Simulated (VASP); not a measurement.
Crystal: NbAgO3.

```
Ag Nb O
1.0
     4.02399    0.00000    0.00000
     0.00000    4.02399    0.00000
     0.00000    0.00000    4.02399
Ag Nb O
1 1 3
Direct
  0.50000 0.50000 0.50000
  0.00000 0.00000 0.00000
  0.00000 0.00000 0.50000
  0.00000 0.50000 0.00000
  0.50000 0.00000 0.00000
```

The cell comes from a database or a generator and needn't be the stable form of this composition.

```yaml
Program: VASP 6.6.1
Task: single point
Functional: PBE
Potentials_or_basis: VASP PAW PBE potentials, release 64 (Ag, Nb_sv, O)
Cutoff: 520 eV
k_mesh: 7 × 7 × 7
Occupations: fermi-dirac, width 0.05 eV
Spin: no spin polarisation
```

On this cell: pressure -4.6 GPa; largest force zero by symmetry; band gap on the k mesh 1.45 eV, indirect (least direct gap 1.63 eV).

The same run follows on a disturbed copy (atoms moved at random, drawn with an rms of 0.05 Å):

```
CELL_PARAMETERS angstrom
4.02399 0.00000 0.00000
0.00000 4.02399 0.00000
0.00000 0.00000 4.02399
ATOMIC_POSITIONS crystal
Ag 0.50149 0.50046 0.49965
Nb 0.00542 0.00365 0.98863
O 0.00662 0.00357 0.49802
O 0.00278 0.49580 0.99084
O 0.49794 0.01002 0.00883
```

What does the disturbed cell give?

The energy moves by +1.6 meV/atom; pressure -4.3 GPa; largest force 0.328 eV/Å; band gap on the k mesh 1.49 eV, indirect (least direct gap 1.67 eV).

Forces on the atoms (eV/Å):
```
Ag   0.018  0.017 -0.038
Nb   0.111  0.091 -0.178
O   -0.145 -0.182  0.208
O   -0.123  0.298  0.063
O    0.139 -0.223 -0.056
```

Stress tensor (GPa, compression positive):
```
-4.55 -0.05 -0.03
-0.05 -4.30  0.01
-0.03  0.01 -4.19
```

Caveats: an odd mesh through Γ misses points on the zone boundary, where band edges often lie.

Cost: of two timed runs behind this (PBE single point; inputs of 5 atoms), the shorter took 52 s of wall time and the longer 5.3 min, on one MPI rank of AMD EPYC 7R43 (Zen 3). Launch command: `mpirun -np 1 vasp_std > vasp.out`. The hosts were shared, so the times are rough.
